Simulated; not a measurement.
**Zone-centre modes in TaRu**

All numbers below come from an electronic-structure code, DFT r2SCAN, scalar-relativistic, plane waves, PAW. Settings: plane waves to 500 eV, k-mesh 16×16×16 (Γ-centred), Gaussian smearing 0.15 eV. Spin–orbit coupling is left out, which can shift energies with elements as heavy as these. No spin polarisation.

The undisturbed cell (relaxed at this level; it needn't be the usual structure):

```xyz
4
Lattice="-3.1549 0.0000 -3.1549 0.0000 -3.1549 -3.1549 -3.1549 -3.1549 0.0000" Properties=species:S:1:pos:R:3 pbc="T T T"
Ta   -1.5774   -1.5774   -1.5774
Ta   -4.7323   -4.7323   -4.7323
Ru   -3.1549   -3.1549   -3.1549
Ru    0.0000    0.0000    0.0000
```

Harmonic modes by finite displacements of 0.02 Å, without the LO–TO term. The cell doubles the primitive one, so its zone centre also holds the primitive cell's point q = (1/2, 1/2, 1/2).

At this geometry, is the structure stable against these modes?

Yes: no mode is imaginary beyond 10 cm⁻¹, and only the three translations lie near zero.

List the wavenumbers in cm⁻¹.

0, 0, 0, 68, 68, 68, 121, 121, 121, 142, 142, 142.

Cost: 1 run of about 5.8 core-minutes, on Arm Neoverse V2 (shared hosts).